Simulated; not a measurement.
Input and command of a calculation (plane waves; scalar-relativistic PAW potentials unless the input names others):

```yaml
crystal:
  lattice:
    - [0.0, 2.7009711377, 2.7009711377]
    - [2.7009711377, 0.0, 2.7009711377]
    - [2.7009711377, 2.7009711377, 0.0]
  atoms:
    - { symbol: Si, position: [0.75, 0.75, 0.75] }
    - { symbol: Si, position: [0.5, 0.5, 0.5] }
basis:
  ecutwfc: 420
kpoints:
  mp_grid: { grid: [12, 12, 12] }
hamiltonian:
  xc: lda
scf:
  occupations: { method: fermi_dirac, width: 2.0 }
  max_iter: 80
output:
  forces: true
  eigenvalues: true
  stress: true
```

```bash
dft run input.yaml --threads 8 --pin off --max-ram 20480MiB --backend cpu --events-out ev --progress --plain --runs-dir out
```

Abridged log:
```
Basis set: ecut = 420 eV, 749 PW (Γ)
Bands: 20, of which v1, the nominal top of the filled ones, is band 4 counted from 1 (3 counted from 0)
Symmetry: 48 space group operations
k-points: 72 of 1728
SCF iter   1: F=—  HF=-1222.376614 eV  |F-HF|=—  |Δ(HF+E_count)|=         —  Δρ=1.81e-2  dr2=1.37e-1  ethr=1.77e-3  ⟨swp⟩=5.5  Hψ=8195  notcnv=0
SCF iter   2: F=—  HF=-1222.353062 eV  |F-HF|=—  |Δ(HF+E_count)|=   2.36e-2  Δρ=1.07e-2  dr2=5.30e-2  ethr=1.71e-3  ⟨swp⟩=1.0  Hψ=2016  notcnv=0
SCF iter   3: F=—  HF=-1222.338460 eV  |F-HF|=—  |Δ(HF+E_count)|=   1.46e-2  Δρ=6.05e-4  dr2=1.65e-4  ethr=6.63e-4  ⟨swp⟩=1.0  Hψ=1440  notcnv=0
SCF iter   4: F=—  HF=-1222.338543 eV  |F-HF|=—  |Δ(HF+E_count)|=   8.35e-5  Δρ=1.60e-4  dr2=7.43e-6  ethr=2.06e-6  ⟨swp⟩=2.8  Hψ=2709  notcnv=0
SCF iter   5: F=—  HF=-1222.338542 eV  |F-HF|=—  |Δ(HF+E_count)|=   1.19e-6  Δρ=6.39e-6  dr2=9.96e-9  ethr=9.29e-8  ⟨swp⟩=1.4  Hψ=1557  notcnv=0
SCF iter   6: F=-1222.338542 eV  HF=-1222.338542 eV  |F-HF|=7.94e-10  |Δ(HF+E_count)|=   1.45e-8  Δρ=1.35e-6  dr2=1.20e-9  ethr=1.24e-10  ⟨swp⟩=4.2  Hψ=6624  notcnv=0
SCF 1 converged in 6 iterations: F = -1222.338542 eV  dr2 = 1.20e-9
SCF converged after 6 iterations
Free energy (F): -1222.338542 eV
Harris-Foulkes:  -1222.338542 eV  (|F-HF|=7.94e-10)
Internal energy: -1210.780221 eV  (E = F + TS)
E sigma→0 (E₀):  -1216.559382 eV
Entropy (-TS):   -11.558321 eV (-5779.161 meV/atom)
Fermi energy:    6.009526 eV
--- Forces (eV/Å), atoms counted from 1 ---
  atom   1  Si     0.00000000     0.00000000     0.00000000
  atom   2  Si     0.00000000     0.00000000     0.00000000
--- Stress (GPa, compression-positive) ---
       13.426697       0.000000       0.000000
        0.000000      13.426697       0.000000
        0.000000       0.000000      13.426697
  P = ⅓ Tr σ = 13.4267 GPa (134.267 kbar)
```

Problem. Find the fault.

Solution. The fault is a smearing of electronvolts (scf.occupations: {"method": "gaussian", "width": 0.02} → {"method": "fermi_dirac", "width": 2.0}, the first being the value of the sound run). Setting it back cures it. The run converged all the same, with an energy at zero smearing 369 meV/atom above the reference's, pressure 13.43 GPa, largest force 0.000 eV/Å, gap on the mesh 0.62 eV, so convergence alone doesn't show that an input is right. A reference run on usual settings, whose relaxation ended at this geometry, converged, and the end of its own relaxation has pressure 0.00 GPa, largest force 0.000 eV/Å, gap on the mesh 0.44 eV.

The run took 1.8 s on 8 threads of Intel(R) Xeon(R) Processor @ 2.50GHz (Skylake/Cascade Lake) (shared host), peak memory 0.34 GiB.